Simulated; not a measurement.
Input file:

```yaml
crystal:
  lattice:
    - [3.8412726804, 0.0025193358, 0.0414750359]
    - [-1.9184545314, 3.3396432243, 0.0292161347]
    - [0.0701951959, 0.0976241437, 6.8015517294]
  atoms:
    - { symbol: Sn, position: [0.331615914, 0.6646306988, 0.0118053774] }
    - { symbol: Se, position: [0.0035379089, -0.0045724905, 0.7565083306] }
    - { symbol: S, position: [0.6648461771, 0.3399417917, 0.231687292] }
basis:
  ecutwfc: 420
kpoints:
  mp_grid: { grid: [9, 9, 4] }
hamiltonian:
  xc: pbe
scf:
  occupations: { method: gaussian, width: 0.02 }
output:
  forces: true
  stress: true
  eigenvalues: true
```

It can be run as
```bash
dft run input.yaml --threads 1 --pin off --backend cpu --events-out ev --progress --plain --runs-dir out  # memory cap (--max-ram) not shown
```

Computed with an electronic-structure code, DFT PBE, scalar-relativistic, plane waves, PAW.

From the run's log, abridged (final results; tables in files aren't shown):

```
SCF 1 converged in 6 iterations: F = -12396.275420 eV  dr2 = 7.75e-8
SCF converged after 6 iterations
Free energy (F): -12396.275420 eV
Harris-Foulkes:  -12396.275420 eV  (|F-HF|=1.19e-7)
Internal energy: -12396.275420 eV  (E = F + TS)
E sigma→0 (E₀):  -12396.275420 eV
Fermi energy:    5.586941 eV
--- Per-component energies (eV) ---
  E_band       = -568.358829
  E_kinetic    = 407.576052
  E_local      = -4615.557496  (includes V_loc(G=0)·N_el)
  E_nonlocal   = -597.969764
  E_hartree    = 2331.809747
  E_xc         = -580.128759
  E_vxc        = -277.046180  (∫ρ·V_xc dr)
  E_paw        = -6652.747384  (= ΣΔE_a)
  E_vpaw       = -148.988096  (= ΣTr[D̂ρ^β])
  E_aug_tail   = -0.000590  (compensation charges beyond the density's cutoff)
  E_ewald      = -2689.257227
  E_smearing   =  0.000000  (= −TS)
--- Forces (eV/Å), atoms counted from 1 ---
  atom   1  Sn     0.01998089     0.04834725    -0.62151701
  atom   2  Se     0.00952492     0.11649787     1.11431531
  atom   3  S     -0.02950629    -0.16484615    -0.49275471
--- Stress (GPa, compression-positive) ---
       -3.290139      -0.064390      -0.171812
       -0.064390      -3.221168      -0.863838
       -0.171812      -0.863838      -4.829849
  P = ⅓ Tr σ = -3.7804 GPa (-37.804 kbar)
--- Band table (eV; the first three rows and the last of 163) ---
  k-point 0: bands = ["-41.3667", "-41.3649", "-41.3539", "-41.3404", "-41.3398", "-16.0091", "-16.0041", "-15.9784", "-15.9647", "-15.9638", "-7.9419", "-6.6534", "-0.5683", "4.0589", "4.2836", "4.5260", "5.2679", "5.3708", "6.0557", "8.4173", "9.6407", "10.0315"]
  k-point 1: bands = ["-41.3667", "-41.3649", "-41.3539", "-41.3404", "-41.3398", "-16.0091", "-16.0041", "-15.9784", "-15.9647", "-15.9638", "-7.9111", "-6.7117", "-0.4031", "3.9244", "4.0562", "4.3010", "5.2834", "5.3772", "6.5701", "8.3978", "9.5991", "9.9788"]
  k-point 2: bands = ["-41.3667", "-41.3649", "-41.3539", "-41.3404", "-41.3398", "-16.0091", "-16.0041", "-15.9784", "-15.9647", "-15.9638", "-7.8775", "-6.7722", "-0.2190", "3.4783", "4.0495", "4.2970", "5.2989", "5.3843", "6.9443", "8.3682", "9.5581", "9.9276"]
  k-point 162: bands = ["-41.3664", "-41.3648", "-41.3538", "-41.3403", "-41.3398", "-16.0310", "-15.9888", "-15.9868", "-15.9647", "-15.9406", "-6.7698", "-6.1404", "-1.4669", "1.4537", "2.4482", "3.1873", "4.1221", "4.7110", "6.3584", "9.7137", "10.2723", "11.1551"]
```

The run converged.

 The cell holds layers, and where no dispersion correction was added their binding is poorly described.

The PBE single point behind this (3 atoms in its input) took 29 s of wall time on one thread (processor not recorded). The program was a development build.
